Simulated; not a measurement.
# Convergence test, ZrAu2

Theory: DFT PBE, scalar-relativistic, plane waves, PAW.

```xyz
3
Lattice="-1.7852 1.7852 4.4155 1.7852 -1.7852 4.4155 1.7852 1.7852 -4.4155" Properties=species:S:1:pos:R:3 pbc="T T T"
Zr    0.0000    0.0000    0.0000
Au    0.0000    0.0000    5.9019
Au    0.0000    0.0000    2.9291
```

```json
{"Γ-centred k-mesh": "16×16×16", "occupation rule": "Gaussian smearing, 0.1 eV", "spin treatment": "unpolarised", "valence charge of the PAW sets": "Zr 12, Au 19"}
```

The atoms stay fixed while the plane-wave cutoff is varied. ΔE is the energy extrapolated to zero smearing, less that of the reference run (600 eV). The cell isn't necessarily relaxed at this level. Spin–orbit coupling is left out. Pressure is positive in compression and holds a correction for the finite cutoff (Pulay stress).

(1) Tried: 200, 250, 300, 350, 420, 500, 600 eV. From which plane-wave cutoff on does the energy per atom stay within 100, 10 and 1 meV of the reference?

## Answers

(1) 300 for 100 meV, 350 for 10 meV, 500 for 1 meV. The reference itself isn't shown to be converged. At 350 eV, where the energy is within 10 meV, force components already agree to within 0.002 eV/Å, where the largest force is 0.018 eV/Å.

| cutoff (eV) | ΔE (meV/atom) | P (GPa) | largest change of a force component (eV/Å) | plane waves at Γ |
| --- | --- | --- | --- | --- |
| 200 | 6853 | 12.07 | 0.219 | 339 |
| 250 | 888 | 3.27 | 0.085 | 543 |
| 300 | 85.4 | 2.06 | 0.005 | 649 |
| 350 | 6.34 | 2.41 | 0.002 | 849 |
| 420 | 1.22 | 2.39 | 0.000 | 1079 |
| 500 | 0.19 | 2.38 | 0.000 | 1453 |
| 600 | 0.00 | 2.38 | 0.000 | 1897 |

Timing: 7 timed runs behind this (PBE single point; inputs of 3 atoms) needed 9.9 to 35 s of wall time each (median 16 s), on 2 threads (processor not recorded). The program was a development build.
